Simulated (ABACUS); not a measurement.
# TiAu (P-6m2) in ABACUS: further runs

The runs below take TiAu through equation of state, with LDA.

Everything below comes from runs of ABACUS 3.10.1. Logs are shortened: lines on timing, memory, paths and dates and some standing lists are left out, and cuts for length are marked.

**1. The crystal as given**

The structure is hexagonal, space group P-6m2 (No. 187). Conventional cell: a = 2.986 Å, b = 2.986 Å, c = 4.554 Å, α = 90.00°, β = 90.00°, γ = 120.00°. Au (site symmetry -6m2) has 6 Ti at 2.86 Å and 6 Au at 2.99 Å as nearest neighbours. Ti (site symmetry -6m2) has 6 Au at 2.86 Å and 6 Ti at 2.99 Å as nearest neighbours.

Measurements of this composition are mostly on another form, of space group No. 51.

**2. Equation of state, LDA, 16.53 Å³/atom (volume scaled by 0.94)**

The input, run_abacus.py:

```python
"""ABACUS run from a structure file: ASE reads it, the script writes STRU, KPT and INPUT."""
import re
import subprocess
from ase.io import read
from ase.units import Bohr

atoms = read("TiAu.xyz")
atoms = atoms[(-atoms.numbers).argsort(kind="stable")]  # ABACUS lists atoms element by element
pseudo = {'Au': 'Au_ONCV_PBE-1.2.upf', 'Ti': 'Ti_ONCV_PBE-1.2.upf'}
orbital = {}
magmoms = None
kmesh = [7, 7, 4]
params = {
    'suffix': 'TiAu',
    'calculation': 'scf',
    'basis_type': 'pw',
    'pseudo_dir': './',
    'symmetry': 1,
    'dft_functional': 'pz',
    'ecutwfc': 84,
    'pseudo_rcut': 7,
    'nspin': 1,
    'nbands': 20,
    'ks_solver': 'dav',
    'smearing_method': 'fd',
    'smearing_sigma': 0.00367493,
    'scf_thr': 1e-08,
    'scf_nmax': 100,
    'mixing_type': 'broyden',
    'mixing_beta': 0.7,
    'cal_force': 1,
    'cal_stress': 1,
    'kpar': 4,
}

symbols = atoms.get_chemical_symbols()
elements = list(dict.fromkeys(symbols))
lines = ["ATOMIC_SPECIES"] + [f"{e} {atoms.get_masses()[symbols.index(e)]:.4f} {pseudo[e]}" for e in elements]
if orbital:
    lines += ["", "NUMERICAL_ORBITAL"] + [orbital[e] for e in elements]
lines += ["", "LATTICE_CONSTANT", f"{1 / Bohr:.10f}", "", "LATTICE_VECTORS"]
lines += [" ".join(f"{x:.10f}" for x in v) for v in atoms.cell]
lines += ["", "ATOMIC_POSITIONS", "Direct"]
for e in elements:
    lines += ["", e, "0.0", str(symbols.count(e))]
    for i, p in enumerate(atoms.get_scaled_positions(wrap=False)):
        if symbols[i] == e:
            mag = "" if magmoms is None else " mag " + " ".join(str(x) for x in (magmoms[i] if isinstance(magmoms[i], list) else [magmoms[i]]))
            lines.append(" ".join(f"{x:.10f}" for x in p) + " 1 1 1" + mag)
open("STRU", "w").write("\n".join(lines) + "\n")
open("KPT", "w").write("K_POINTS\n0\nGamma\n%d %d %d 0 0 0\n" % tuple(kmesh))
open("INPUT", "w").write("INPUT_PARAMETERS\n" + "".join(f"{k:<20s}{v}\n" for k, v in params.items()))

done = subprocess.run(['mpirun', '-np', '4', 'abacus'])
if done.returncode:
    raise SystemExit(done.returncode)
log = open("OUT.TiAu/running_scf.log").read()
print("final energy (eV):", re.findall(r"FINAL_ETOT_IS (\S+)", log))
```

The input, TiAu.xyz:

```xyz
2
Lattice="2.9255103325 0.0000000000 0.0000000000 -1.4627551662 2.5335662670 0.0000000000 0.0000000000 0.0000000000 4.4610527716" Properties=species:S:1:pos:R:3 pbc="T T T"
Au    -0.0000000001      1.6890441781      2.2305263858
Ti     0.0000000000      0.0000000000      0.0000000000
```

Potentials or basis: SG15 ONCV 1.2 PBE, plane waves.

Run with:

```sh
> OMP_NUM_THREADS=1 python run_abacus.py > log
```

running log:

```text
ABACUS v3.10.1

               Atomic-orbital Based Ab-initio Computation at UStc

 ------------------------------------------------------------------------------------

 READING GENERAL INFORMATION
                           global_out_dir = OUT.TiAu/
                           global_in_card = INPUT
                               pseudo_dir = ./
                              orbital_dir =
                                    DSIZE = 4
                                    GSIZE = 1

 READING UNITCELL INFORMATION
                                    ntype = 2
                  lattice constant (Bohr) = 1.88973
              lattice constant (Angstrom) = 1

 READING ATOM TYPE 1
                               atom label = Au
                      L=0, number of zeta = 1
                      L=1, number of zeta = 1
                      L=2, number of zeta = 1
             number of atom for this type = 1

 READING ATOM TYPE 2
                               atom label = Ti
                      L=0, number of zeta = 1
                      L=1, number of zeta = 1
                      L=2, number of zeta = 1
             number of atom for this type = 1

                        TOTAL ATOM NUMBER = 2
DIRECT COORDINATES
    atom                   x                   y                   z     mag                  vx                  vy                  vz
taud_Au1            0.3333333333        0.6666666667        0.5000000000  0.0000        0.0000000000        0.0000000000        0.0000000000
taud_Ti1            0.0000000000        0.0000000000        0.0000000000  0.0000        0.0000000000        0.0000000000        0.0000000000

                          Volume (Bohr^3) = 223.135
                             Volume (A^3) = 33.0652

 Lattice vectors: (Cartesian coordinate: in unit of a_0)
             +2.92551                  +0                  +0
             -1.46276            +2.53357                  +0
                   +0                  +0            +4.46105
 Reciprocal vectors: (Cartesian coordinate: in unit of 2 pi/a_0)
            +0.341821            +0.19735                  -0
                   -0           +0.394701                  -0
                   +0                  -0           +0.224162
 The esolver type has been set to : ksdft_pw

                PAO radial cut off (Bohr) = 7

 Read in pseudopotential file is Au_ONCV_PBE-1.2.upf
                     pseudopotential type = NC
          exchange-correlation functional = PBE
                 nonlocal core correction = 0
                        valence electrons = 19
                                     lmax = 3
                           number of zeta = 0
                     number of projectors = 8
                           L of projector = 0
                           L of projector = 0
                           L of projector = 1
                           L of projector = 1
                           L of projector = 2
                           L of projector = 2
                           L of projector = 3
                           L of projector = 3
 XC functional updated to : pz
          exchange-correlation functional = PZ
                PAO radial cut off (Bohr) = 7

 Read in pseudopotential file is Ti_ONCV_PBE-1.2.upf
                     pseudopotential type = NC
          exchange-correlation functional = PBE
                 nonlocal core correction = 0
                        valence electrons = 12
                                     lmax = 2
                           number of zeta = 0
[... 5 lines left out ...]
                           L of projector = 2
                           L of projector = 2
 XC functional updated to : pz
          exchange-correlation functional = PZ
     initial pseudo atomic orbital number = 0

 SETUP THE ELECTRONS NUMBER
            electron number of element Au = 19
      total electron number of element Au = 19
            electron number of element Ti = 12
      total electron number of element Ti = 12
            AUTOSET number of electrons:  = 31
                           occupied bands = 16
                                   NBANDS = 20
                                   NLOCAL = 18

%%%%%%%%%%%%%%%%%%%%%%%%%%%%%%%%%%%%%%%%%%%%%%%%%%%%%%%%%%%%%%%%%%%%%%%%%%%%%%%%%%%%%%%%%%%%%%%%%%%%%%%%%%
 Warning: the number of valence electrons in pseudopotential > 11 for Au: [Xe] 4f14 5d10 6s1
 Warning: the number of valence electrons in pseudopotential > 4 for Ti: [Ar] 3d2 4s2
 Pseudopotentials with additional electrons can yield (more) accurate outcomes, but may be less efficient.
 If you're confident that your chosen pseudopotential is appropriate, you can safely ignore this warning.
%%%%%%%%%%%%%%%%%%%%%%%%%%%%%%%%%%%%%%%%%%%%%%%%%%%%%%%%%%%%%%%%%%%%%%%%%%%%%%%%%%%%%%%%%%%%%%%%%%%%%%%%%%

 SETUP THE PLANE WAVE BASIS
 energy cutoff for charge/potential (unit:Ry) = 336
            fft grid for charge/potential = [ 36, 36, 50 ]
                        fft grid division = [ 1, 1, 1 ]
        big fft grid for charge/potential = [ 36, 36, 50 ]
                                     nbxx = 64800
                                     nrxx = 64800

[... 55 lines left out ...]
                              POINT GROUP = D_3h
                                       C2 = 3
                                       C3 = 2
                                       C4 = 0
                                       C6 = 0
                                       S1 = 4
                                       S3 = 2
                                       S4 = 0
                                       S6 = 0
               POINT GROUP IN SPACE GROUP = D_3h

 SETUP K-POINTS
                                    nspin = 1
                   Input type of k points = Monkhorst-Pack(Gamma)
                                   nkstot = 196
                       right hand lattice = 1
(for reciprocal lattice: )
                             BRAVAIS TYPE = 4
                     BRAVAIS LATTICE NAME = 04. Hexagonal cell
                                    ibrav = 4
                       right hand lattice = 1
(for k-lattice: )
                             BRAVAIS TYPE = 4
                     BRAVAIS LATTICE NAME = 04. Hexagonal cell
                                    ibrav = 4
                       right hand lattice = 1
                        ROTATION MATRICES = 24
                               nkstot_ibz = 24
K-POINTS REDUCTION ACCORDING TO SYMMETRY
     IBZ    DIRECT_X    DIRECT_Y    DIRECT_Z  WEIGHT  ibz2bz
       1  0.00000000  0.00000000  0.00000000  0.0051       0
       2 -0.14285714  0.14285714  0.00000000  0.0306       1
       3 -0.28571429  0.28571429  0.00000000  0.0306       2
       4 -0.42857143  0.42857143  0.00000000  0.0306       3
       5 -0.14285714  0.28571429  0.00000000  0.0306       8
       6 -0.28571429  0.42857143  0.00000000  0.0612       9
[... 16 lines left out ...]
      23  0.42857143  0.42857143  0.50000000  0.0306     108
      24  0.42857143  0.28571429  0.50000000  0.0306     114

                               nkstot now = 24
[... K-POINTS DIRECT COORDINATES: 24 rows ...]

           k-point number in this process = 6
       minimum distributed K point number = 6
[... stars of the k points ...]

[... K-POINTS CARTESIAN COORDINATES: 6 rows ...]

[... K-POINTS DIRECT COORDINATES: 6 rows ...]

 SETUP PLANE WAVES FOR WAVE FUNCTIONS
     energy cutoff for wavefunc (unit:Ry) = 84
              fft grid for wave functions = [ 36, 36, 50 ]
                    number of plane waves = 3525
                         number of sticks = 199

 PARALLEL PW FOR WAVE FUNCTIONS
     PROC   COLUMNS(POT)             PW
        1            199           3525
 --------------- sum -------------------
        1            199           3525

 SETUP NONLOCAL PSEUDOPOTENTIALS IN PLANE WAVE BASIS
 Au non-local projectors:
 projector 1 L=0
 projector 2 L=0
 projector 3 L=1
 projector 4 L=1
 projector 5 L=2
 projector 6 L=2
 projector 7 L=3
 projector 8 L=3
 Ti non-local projectors:
 projector 1 L=0
 projector 2 L=0
 projector 3 L=1
 projector 4 L=1
 projector 5 L=2
 projector 6 L=2
      TOTAL NUMBER OF NONLOCAL PROJECTORS = 50

 Init Non-Local PseudoPotential table :
 Init Non-Local-Pseudopotential done.

                                     npwx = 2918

 -------------------------------------------
 SELF-CONSISTENT
 -------------------------------------------
                                 init_chg = atomic

 PW ALGORITHM --------------- ION=   1  ELEC=   1--------------------------------
 Notice: Threshold on eigenvalues was too large.
 hsover_error=0.31 > DRHO=0.145298
 Origin diag ethr = 0.01
 New diag ethr = 0.000468703

 Density error is 0.1365896066
                          Error Threshold = 0.00046870332465
----------------------------------------------------------
     Energy           Rydberg                 eV
----------------------------------------------------------
 E_KohnSham     -389.6395907745      -5301.3186009209
 E_Harris       -394.5377448496      -5367.9614060247
 E_Fermi        1.3537135074         18.4182171601
----------------------------------------------------------
[... 75 lines left out ...]
 Density error is 1.03026239529e-09
                          Error Threshold = 5.72619607261e-11
----------------------------------------------------------
     Energy           Rydberg                 eV
----------------------------------------------------------
 E_KohnSham     -389.6841746136      -5301.9251951719
 E_KS(sigma->0) -389.6829591746      -5301.9086582765
 E_Harris       -389.6841639645      -5301.9250502838
 E_band         -27.6130924322       -375.6953964782
 E_one_elec     -136.0248582811      -1850.7131422653
 E_Hartree      79.8946289124        1087.0221928048
 E_xc           -39.1515318462       -532.6839185364
 E_Ewald        -294.3999825209      -4005.5172533842
 E_entropy(-TS) -0.0024308779        -0.0330737909
 E_descf        0.0000000000         0.0000000000
 E_exx          0.0000000000         0.0000000000
 E_Fermi        1.3174003107         17.9241507719
----------------------------------------------------------

 charge density convergence is achieved
 final etot is -5301.9251952 eV
 EFERMI = 17.924150772 eV

 STATE ENERGY(eV) AND OCCUPATIONS    NSPIN == 1
 1/6 kpoint (Cartesian) = 0.0000 0.0000 0.0000 (2905 pws)
       1       -88.5027      0.0102041
       2       -39.7355      0.0102041
       3       -39.5638      0.0102041
       4       -39.5638      0.0102041
       5       -38.8845      0.0102041
       6       -15.1800      0.0102041
[... 122 lines left out ...]
      19        20.9756    3.83216e-28
      20        24.2101    3.08155e-56

------------------------------------------------------------------------------------------
 TOTAL-FORCE (eV/Angstrom)
------------------------------------------------------------------------------------------
                       Au1         0.0000000000         0.0000000000         0.0000000000
                       Ti1         0.0000000000         0.0000000000         0.0000000000
------------------------------------------------------------------------------------------

----------------------------------------------------------------
 TOTAL-STRESS (KBAR)
----------------------------------------------------------------
       -32.2204135605         0.0000000006        -0.0000000000
         0.0000000006       -32.2204135600         0.0000000000
        -0.0000000000        -0.0000000000       -23.5061759334
----------------------------------------------------------------
 TOTAL-PRESSURE: -29.315668 KBAR

 --------------------------------------------
 !FINAL_ETOT_IS -5301.9251951719243152 eV
 --------------------------------------------
```

Wall time 7.8 s (4 MPI ranks of Intel Xeon Platinum 8488C (Sapphire Rapids), shared host); peak memory 0.36 GiB.

Results:

```
Free energy            : -5301.9252 eV
Pressure               : -2.9 GPa
Band gap on the k mesh : none (metal or under the smearing width)
```

Caveat: the potentials were made for another functional, which shifts forces and pressure.

**3. Equation of state, LDA, 17.24 Å³/atom (volume scaled by 0.98)**

run_abacus.py is that of step 2.

The input, TiAu.xyz:

```xyz
2
Lattice="2.9664318609 0.0000000000 0.0000000000 -1.4832159304 2.5690053501 0.0000000000 0.0000000000 0.0000000000 4.5234531999" Properties=species:S:1:pos:R:3 pbc="T T T"
Au    -0.0000000001      1.7126702335      2.2617265999
Ti     0.0000000000      0.0000000000      0.0000000000
```

Potentials or basis: SG15 ONCV 1.2 PBE, plane waves.

Run with:

```sh
> OMP_NUM_THREADS=1 python run_abacus.py > log
```

Run time: 7.6 s. Hardware: 4 MPI ranks of Intel Xeon Platinum 8488C (Sapphire Rapids), shared host; peak memory 0.36 GiB.

Results (log left out):

```yaml
Free_energy: -5301.8739 eV
Pressure: -8.6 GPa
Band_gap_on_the_k_mesh: none (metal or under the smearing width)
```

Caveat: the potentials were made for another functional, which shifts forces and pressure.

**4. Equation of state, LDA, 17.94 Å³/atom (volume scaled by 1.02)**

run_abacus.py is that of step 3.

The input, TiAu.xyz:

```xyz
2
Lattice="3.0062544901 0.0000000000 0.0000000000 -1.5031272450 2.6034927586 0.0000000000 0.0000000000 0.0000000000 4.5841779385" Properties=species:S:1:pos:R:3 pbc="T T T"
Au    -0.0000000001      1.7356618392      2.2920889692
Ti     0.0000000000      0.0000000000      0.0000000000
```

Run with:

```sh
> OMP_NUM_THREADS=1 python run_abacus.py > log
```

It took 8.6 s on 4 MPI ranks of Intel Xeon Platinum 8488C (Sapphire Rapids), shared host; peak memory 0.4 GiB.

It converged, with:

```yaml
Free_energy: -5301.7784 eV
Pressure: -13.0 GPa
Band_gap_on_the_k_mesh: none (metal or under the smearing width)
```

Caveat: the potentials were made for another functional, which shifts forces and pressure.

**5. Equation of state, LDA, 18.64 Å³/atom (volume scaled by 1.06)**

run_abacus.py is that of step 4.

The input, TiAu.xyz:

```xyz
2
Lattice="3.0450491494 0.0000000000 0.0000000000 -1.5225245747 2.6370899192 0.0000000000 0.0000000000 0.0000000000 4.6433351463" Properties=species:S:1:pos:R:3 pbc="T T T"
Au    -0.0000000002      1.7580599462      2.3216675732
Ti     0.0000000000      0.0000000000      0.0000000000
```

Run with:

```sh
> OMP_NUM_THREADS=1 python run_abacus.py > log
```

Run time: 8.7 s. Hardware: 4 MPI ranks of Intel Xeon Platinum 8488C (Sapphire Rapids), shared host; peak memory 0.4 GiB.

The run converged. Its results:

```
Free energy            : -5301.6489 eV
Pressure               : -16.4 GPa
Band gap on the k mesh : none (metal or under the smearing width)
```

Caveat: the potentials were made for another functional, which shifts forces and pressure.

**6. Equation of state, LDA**

Potentials or basis: SG15 ONCV 1.2 PBE, plane waves.

This step only gathers the single runs of the series.

What came out:

```
Equilibrium volume                        : 16.24 Å³/atom (rough: see the caveat)
Bulk modulus at fixed shape and positions : 167 GPa (rough)
```

Energy against volume, from the lowest point:
```csv
volume (Å³/atom),energy (meV/atom)
16.533,0.00
17.236,25.66
17.940,73.41
18.643,138.17
```

Caveat: the minimum lies near or beyond the end of the volumes run; the cell was scaled at fixed shape and fractional positions, which overstates the stiffness of a crystal with free parameters, most of all of layers and chains; the potentials were made for another functional, which shifts forces and pressure.
